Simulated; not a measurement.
Runs of the program on Sn2Ir. Symmetry: Fm-3m, No. 225, cubic system. The conventional cell has a = 6.338 Å, b = 6.338 Å, c = 6.338 Å, α = 90.00°, β = 90.00°, γ = 90.00°. Ir (site symmetry m-3m) has 8 Sn at 2.74 Å as nearest neighbours. Sn (site symmetry -43m) has 4 Ir at 2.74 Å as nearest neighbours.

| task | level | cell | k mesh | cutoff (eV) | smearing | points for each segment of the path | mesh quality | gap on the mesh (eV) | pressure (GPa) |
| --- | --- | --- | --- | --- | --- | --- | --- | --- | --- |
| band structure | r2SCAN | as given | 4 × 4 × 4 | 500 | fermi-dirac 0.05 eV | 14 | coarse | none | 0.5 |
| band structure | PBEsol | as given | 4 × 4 × 4 | 420 | fermi-dirac 0.05 eV | 14 | coarse | none | (b) |
| relaxation of cell and atoms | BLYP | relaxed | 7 × 7 × 7 | 420 | fermi-dirac 0.05 eV | - | not flagged | none | 0.0 |
| band structure | r2SCAN | as given | 7 × 7 × 7 | 500 | fermi-dirac 0.05 eV | 14 | not flagged | none | 1.6 |
| density of states | BLYP | as given | 7 × 7 × 7 | 420 | methfessel-paxton 0.2 eV | - | not flagged | none | 12.7 |
| single point | LDA | as given | 7 × 7 × 7 | 420 | gaussian 0.02 eV | - | not flagged | none | (a) |
| band structure | LDA | as given | 4 × 4 × 4 | 420 | fermi-dirac 0.05 eV | 14 | coarse | none | -3.0 |

Alike in all rows: potentials or basis built-in PAW; no spin polarisation.

Problem. Fill in the values left out.

Solution. (a) -2.8; (b) -0.7.

Caveats: some runs use coarse meshes; the PAW data sets come from PBE, with cores solved anew for the run's functional, which leaves a small shift of forces and pressure; spin-orbit coupling is left out, which moves the levels of the heavy elements (some runs); the plane-wave basis is chosen anew once the cell has moved, so the energies of steps on either side of that aren't comparable (some runs).

A k mesh can miss the band edges, and the runs leave out spin-orbit coupling on Ir, Sn.

A gap of «none» marks a metal or a gap under the smearing width.

Runs at the PBE level aren't shown here.

Timing: 7 timed runs behind this (inputs of 3 atoms) took 1 to 11 s of wall time each (median 5.9 s), on 1 to 2 threads of various Arm Neoverse and Intel Xeon processors. Among them: LDA single point, 1 s on 2 threads; PBEsol band structure, 4.2 s on 2 threads; LDA band structure, 5.9 s on 2 threads; BLYP cell relaxation, 7.3 s on one thread; r2SCAN band structure (2 runs), 8.5 to 11 s each on 1 to 2 threads. This isn't a like-for-like benchmark. The hosts were shared with other jobs. The program was a development build.
